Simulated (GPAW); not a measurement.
Runs of GPAW 26.7.0 on MgZnO2. Symmetry: P3m1, No. 156, trigonal system. Conventional cell: a = 3.306 Å, b = 3.306 Å, c = 5.209 Å, α = 90.00°, β = 90.00°, γ = 120.00°. Around Zn (site symmetry 3m) lie 4 O at 2.01 Å. Mg (site symmetry 3m) is surrounded by 4 O at 1.99 to 2.01 Å. Around O (site symmetry 3m) lie 3 Mg at 1.99 Å and 1 Zn at 2.01 Å. O (site symmetry 3m) is surrounded by 3 Zn at 2.01 Å and 1 Mg at 2.01 Å. The cell comes from a database or a generator and needn't be the stable form of this composition.

```tsv
task	level	potentials or basis	cell	k mesh	band path	band points	gap on the mesh (eV)	pressure (GPa)	largest force (eV/Å)
band structure	PBE	GPAW PAW data sets (gpaw-data 1.2.1), pw	as given	8 × 8 × 4	GMKGALHA,LM,KH	100	1.72	-0.6	0.03
band structure	LDA	the program's PAW data sets (release 1.2.1) made for this functional, pw	as given	8 × 8 × 4	GMKGALHA,LM,KH	100	1.64	(a)	0.30
single point	PBE	GPAW PAW data sets (gpaw-data 1.2.1), pw	as given	9 × 9 × 5	-	-	1.72	-0.6	0.03
single point	PBE	GPAW PAW data sets (gpaw-data 1.2.1), pw	atoms moved at random, drawn with an rms of 0.05 Å	9 × 9 × 5	-	-	1.66	-0.1	0.70
band structure	PBEsol	PAW data sets generated in the run's folder for this functional, pw	as given	8 × 8 × 4	GMKGALHA,LM,KH	100	1.62	-4.8	(b)
```

Alike in all rows: no spin polarisation; cutoff (eV) 800; smearing fermi-dirac 0.05 eV.

Task: Estimate the missing entries.

Result: (a) -10.2; (b) 0.19.

Wall-clock times with 4 atoms in the input: PBEsol band structure, 2.8 min; LDA band structure, 2.8 min; PBE band structure, 2.9 min; PBE single point (2 runs), 1.8 to 5.9 min each. They ran on one thread of AMD EPYC 7R43 (Zen 3). This isn't a like-for-like benchmark. The hosts were shared, so the times are rough.
